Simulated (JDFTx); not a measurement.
MgBr2:

```
CELL_PARAMETERS angstrom
3.81000 0.00000 0.00000
-1.90500 3.29956 0.00000
0.00000 0.00000 6.26000
ATOMIC_POSITIONS crystal
Br 0.66667 0.33333 0.75000
Br 0.33333 0.66667 0.25000
Mg 0.00000 0.00000 0.00000
```

```yaml
Program: JDFTx 1.7.0 (patched build)
Task: relaxation of cell and atoms
Functional: PBEsol
Potentials_or_basis: PseudoDojo-SR-PBEsol-0.4.1-standard with smoothed tails
Cutoff: 1143 eV
Density_cutoff: 9143 eV
k_mesh: 6 × 6 × 4
Occupations: fermi-dirac, width 0.05 eV
Spin: no spin polarisation
```

At the start: pressure -0.9 GPa; volume 26.23 Å³/atom.

Where does the relaxation end?

Over 11 steps the energy falls by 10.6 meV/atom and the volume is 27.53 Å³/atom (+5.0 %); space group P-3m1 (No. 164, to 0.05 Å).

Step by step:
```tsv
step	energy change (eV)	largest force (eV/Å)	pressure (GPa)	volume (Å³)
1	0.0000	0.3978	-0.92	78.70
2	-0.0098	0.3111	-0.60	78.52
3	-0.0243	0.0635	0.27	78.38
4	-0.0258	0.0298	0.29	78.73
5	-0.0276	0.0322	0.09	79.53
6	-0.0298	0.0109	0.05	80.50
7	-0.0308	0.0367	-0.02	81.02
8	-0.0316	0.0171	0.04	82.00
9	-0.0317	0.0173	-0.06	82.53
10	-0.0317	0.0114	-0.04	82.58
11	-0.0317	0.0081	-0.02	82.60
```

Final structure:
```
CELL_PARAMETERS angstrom
3.81735 0.00000 0.00000
-1.90868 3.30592 0.00000
0.00000 0.00000 6.54539
ATOMIC_POSITIONS crystal
Br 0.66667 0.33333 0.77007
Br 0.33333 0.66667 0.22993
Mg 0.00000 0.00000 0.00000
```

Caveat: this functional lacks dispersion, which binds the layers, so the pressure and a relaxed spacing across them are unreliable.

Run time: the PBEsol cell relaxation behind this (3 atoms in its input) took 15 min of wall time on 2 threads of Arm Neoverse V1. Launch command: `jdftx -c 2 -i MgBr2.in -o MgBr2.out`. The host was shared with other jobs.
